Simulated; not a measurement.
## Relaxing TiH2

Level of theory: DFT PBE, scalar-relativistic, plane waves, PAW. Settings: 420 eV cutoff, 18×18×18 k-mesh, Gaussian smearing of 0.10 eV, no spin polarisation.

What was changed in ZrH2: Zr → Ti on all its sites, cell and atoms relaxed.

Input:

```yaml
crystal:
  lattice:
    - [-1.6049596211, 1.6049596211, 2.093035867]
    - [1.6049596211, -1.6049596211, 2.093035867]
    - [1.6049596211, 1.6049596211, -2.093035867]
  atoms:
    - { symbol: Ti, position: [0.0, 0.0, 0.0] }
    - { symbol: H, position: [0.75, 0.25, 0.5] }
    - { symbol: H, position: [0.25, 0.75, 0.5] }
basis:
  ecutwfc: 420
kpoints:
  mp_grid: { grid: [18, 18, 18] }
hamiltonian:
  xc: pbe
scf:
  occupations: { method: gaussian, width: 0.1 }
output:
  forces: true
  stress: true
  eigenvalues: true
relax:
  adjacent_minimum: "off"
  f_tol: 0.01
  max_steps: 60
  cell: { stress_tol: 0.1 }
```

F is the free energy. Steps run on the plane waves of an earlier cell, but the last one, and at times one on the way, on a freshly chosen basis, so a repeated geometry can differ a little in energy.

Steps:

```csv
step,F − F(1) (eV),largest force component (eV/Å),V (Å³/atom),P (GPa)
1,0.0000,0.000,7.189,-0.06
2,-0.0001,0.000,7.187,0.03
3,-0.0001,0.000,7.190,-0.02
4,-0.0002,0.000,7.190,-0.02
```

Relaxed structure:

```yaml
crystal:
  lattice:
    - [-1.60109, 1.60109, 2.10361]
    - [1.60109, -1.60109, 2.10361]
    - [1.60109, 1.60109, -2.10361]
  atoms:
    - { symbol: Ti, position: [0.00000, 0.00000, 0.00000] }
    - { symbol: H, position: [0.75000, 0.25000, 0.50000] }
    - { symbol: H, position: [0.25000, 0.75000, 0.50000] }
```

It takes space group I4/mmm (No. 139, tetragonal). Conventional cell: a = 3.202 Å, b = 3.202 Å, c = 4.207 Å, α = 90.00°, β = 90.00°, γ = 90.00°. Ti (site symmetry 4/mmm) has 8 H at 1.92 Å as nearest neighbours. Around H (site symmetry -4m2) lie 4 Ti at 1.92 Å and 2 H at 2.10 Å.

The run converged. The run took about 30 core-seconds.